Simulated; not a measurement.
Clean, relaxed (001) surface of MoS₂, space group R-3m (No. 166) (top face towards +c; atoms held fixed, by place in the list: 1, 2, 3):

```
CELL_PARAMETERS angstrom
3.13346 0.00000 0.00000
-1.56673 2.71365 0.00000
0.00000 0.00000 26.16469
ATOMIC_POSITIONS crystal
S 0.00000 0.00000 0.32487
Mo 0.66667 0.33333 0.38613
S 0.33333 0.66667 0.44739
S 0.66667 0.33333 0.55320
Mo 0.33333 0.66667 0.61460
S 0.00000 0.00000 0.67605
```

Theory: DFT PBE+D3(BJ), scalar-relativistic, plane waves, PAW. Cutoff 420 eV; k points 9×9×1 on the computed 6-atom cell (Γ-centred); Gaussian smearing, width 0.10 eV; no spin polarisation. The cell repeats along c with a dipole correction in the vacuum.

CO is adsorbed on the top face, one adsorbate per 8.5 Å², and relaxed from 3 starting sites (fractions of a and b). The adsorption energy is E(slab + adsorbate) − E(slab) − E(free adsorbate, spin-polarised where open-shell). Heights count from the highest slab atom after relaxation. Δφ is the top face's. Δp counts per cell along +c. Bonded neighbours lie within 1.25 times the sum of covalent radii (1.35 for H) and, on that scale, within 12 % of the closest. With the adsorbate the cell is lengthened along c to keep the vacuum.

```tsv
start	ends at	E_ads (eV)	height (Å)	shortest contact	Δφ (eV)	Δp (e·Å)	whole?
top (S) at (0.00, 0.00)	(0.00, 0.00), 1 bonded neighbour (S) (a bond forms, but at a cost in energy, part of which can come from the missing spin polarisation of this run)	1.35	1.61	C–S 1.61 Å	+0.95	-0.045	yes
hollow (S-S-S) at (0.67, 0.33)	not bound	-0.06	3.12				
bridge (S-S) at (0.50, 0.00)	not bound	-0.06	3.12
```

It doesn't bind at this level of theory (ends above -0.1 eV count as unbound). Neighbouring adsorbates stand only 3.1 Å apart, and their interaction, mostly repulsion this close, counts into E_ads, so a lone one may still bind weakly.

Each end is the local minimum or symmetric point that its start leads to.

Spin polarisation was left out, and a magnetic state may lie lower.

The reference crystal is a form of MoS2, which isn't its usual structure.

Wall-clock times, where recorded: PBE+D3(BJ) relaxation (5 runs, 2 to 8 atoms), 7.2 s to 5.3 min each on 1 to 2 threads; PBE+D3(BJ) cell relaxation (3 atoms), 1.7 min on one thread. They ran on Arm Neoverse V2 or Intel Xeon Platinum 8259CL (Skylake/Cascade Lake), where recorded. Launch command of the longest: `dft run input.yaml --threads 2 --pin off --max-ram 5120MiB --backend cpu --events-out ev --progress --plain --runs-dir out`. Each time covers all that its run computed. Some hosts were shared with other jobs. The program was a development build.
